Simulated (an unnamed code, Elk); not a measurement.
# Sb: Fourier components of the all-electron density

```yaml
crystal:
  lattice:
    - [3.36900, 0.00000, 0.00000]
    - [-1.68450, 2.91764, 0.00000]
    - [0.00000, 0.00000, 5.33000]
  atoms:
    - { symbol: Sb, position: [0.33333, 0.66667, 0.25000] }
    - { symbol: Sb, position: [0.66667, 0.33333, 0.75000] }
```

Atoms are numbered in the order listed.

The conventional cell has a = 3.369 Å, b = 3.369 Å, c = 5.330 Å, α = 90.00°, β = 90.00°, γ = 120.00°. Sb (atom 1) is surrounded by 12 Sb at 3.30 to 3.37 Å.

The cell is COD entry 1539203, as deposited and not checked against the literature; nothing was relaxed.

Spin–orbit coupling is left out, though it moves levels of the heavy atoms by tenths of an eV or more.

The calculation used DFT, PBE, all-electron APW+lo, Dirac cores, scalar-relativistic bands (Elk 11.2.3 with local patches).

The runs use a Γ-centred 11×11×6 k mesh, Fermi–Dirac smearing of 0.0544 eV, R·Kmax = 8 on the mean sphere radius, lmax = 10, no spin polarisation; the unnamed code's LAPW agrees with Elk's plain run of this crystal in finding no gap (where the two part, Elk's levels and gaps are left out).

|F| is in electrons for the cell listed above (2 atoms), for atoms at rest (no thermal factor, no anomalous dispersion); h k l refer to that cell's reciprocal vectors, one member of each set of equal d and |F|.

| h k l | count | d (Å) | sin θ/λ (1/Å) | F modulus (e) |
| --- | --- | --- | --- | --- |
| 0 0 1 | 2 | 5.3300 | 0.094 | 0.00 |
| 0 1 0 | 6 | 2.9176 | 0.171 | 42.69 |
| 0 0 2 | 2 | 2.6650 | 0.188 | 83.36 |
| 1 -1 -1 | 12 | 2.5593 | 0.195 | 71.36 |
| 1 -1 -2 | 12 | 1.9677 | 0.254 | ? |
| 0 0 3 | 2 | 1.7767 | 0.281 | 0.00 |
| 2 -1 0 | 6 | 1.6845 | 0.297 | 71.24 |
| 2 -1 -1 | 12 | 1.6062 | 0.311 | 0.00 |
| 1 0 -3 | 12 | 1.5175 | 0.329 | 58.89 |
| 2 -2 0 | 6 | 1.4588 | 0.343 | 33.35 |
| 1 -2 -2 | 12 | 1.4239 | 0.351 | 65.93 |
| 2 0 1 | 12 | 1.4071 | 0.355 | ? |
| 0 0 4 | 2 | 1.3325 | 0.375 | 63.72 |
| 0 2 2 | 12 | 1.2796 | 0.391 | 31.17 |
| 1 -2 3 | 12 | 1.2224 | 0.409 | 0.00 |
| 0 1 -4 | 12 | 1.2121 | 0.413 | 30.21 |
| 0 2 -3 | 12 | 1.1275 | 0.443 | 50.10 |
| 3 -2 0 | 12 | 1.1028 | 0.453 | 28.53 |
| 3 -2 1 | 24 | 1.0799 | 0.463 | 48.77 |
| 0 0 5 | 2 | 1.0660 | 0.469 | ? |

(1) Fill in the row 0 0 5.

(2) Fill in the row 1 -1 -2.

(3) Fill in the row 2 0 1.

(4) What is F(000)?

Answers

(1) |F| = 0.00 e.

(2) |F| = 37.83 e.

(3) |F| = 56.76 e.

(4) The number of electrons in the cell, 102.

Wall-clock times with 2 atoms in the input: unnamed code, 31 s on one thread of AMD EPYC 7R13 (Zen 3). The hosts were shared with other jobs. The unnamed code was a development build.
